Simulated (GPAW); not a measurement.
Here is a GPAW 26.7.0 calculation.

File run.py:

```python
from ase.dft.bandgap import bandgap
from ase.io import read, write
from ase.units import GPa
from gpaw import GPAW, PW

atoms = read('GaP.cif')

calc = GPAW(mode=PW(450),
            xc='PBE',
            kpts={'size': (6, 6, 4), 'gamma': True},
            occupations={'name': 'fermi-dirac', 'width': 0.05},
            nbands=18,
            convergence={'density': 1e-05, 'energy': 1e-05},
            maxiter=80,
            txt='gpaw.txt')
atoms.calc = calc
energy = atoms.get_potential_energy()
forces = atoms.get_forces()
stress = atoms.get_stress()
calc.write('gs.gpw')
write('result.traj', atoms)
print(f'Energy: {energy:.6f} eV')
print('Forces (eV/A):')
print(forces.round(4))
print('Stress (GPa):', (stress / GPa).round(3))
print('Fermi level:', round(calc.get_fermi_level(), 4), 'eV')
print(f'Gap: {bandgap(calc)[0]:.4f} eV, direct: {bandgap(calc, direct=True)[0]:.4f} eV')
```

Contents of GaP.cif:

```cif
data_GaP
_cell_length_a 3.94154813
_cell_length_b 3.94154813
_cell_length_c 6.49749758
_cell_angle_alpha 90.00000000
_cell_angle_beta 90.00000000
_cell_angle_gamma 120.00000000
_space_group_name_H-M_alt 'P1'
_space_group_name_Hall 'P 1'
_space_group_IT_number 1
loop_
_space_group_symop_operation_xyz
'x,y,z'
loop_
_atom_site_label
_atom_site_type_symbol
_atom_site_symmetry_multiplicity
_atom_site_Wyckoff_symbol
_atom_site_fract_x
_atom_site_fract_y
_atom_site_fract_z
_atom_site_occupancy
Ga1 Ga 1 a 0.3333333333 0.6666666667 0.0000544900 1
Ga2 Ga 1 a 0.6666666667 0.3333333333 0.5000544900 1
P1 P 1 a 0.3333333333 0.6666666667 0.3739455100 1
P2 P 1 a 0.6666666667 0.3333333333 0.8739455100 1
```

Potentials or basis: GPAW PAW data sets (gpaw-data 1.2.1), pw.

Launch:

```bash
$ OMP_NUM_THREADS=1 python run.py
```

Task: Estimate the largest force.

Result: 0.013 eV/Å.

Task: Estimate the band gap on the k mesh.

Result: 1.21 eV, direct.

Task: Estimate the pressure.

Result: -1.9 GPa.

Stress tensor (GPa, compression positive):
```
-1.81  0.00  0.00
 0.00 -1.81  0.00
 0.00  0.00 -2.06
```

Caveat: the cutoff is short for stress and forces, so pressures can be off by a GPa or more. A k mesh can miss the band edges.

Cost: the PBE single point behind this (4 atoms in its input) took 13 s of wall time on one thread of Arm Neoverse V1. The host was shared with other jobs, which can slow a run.
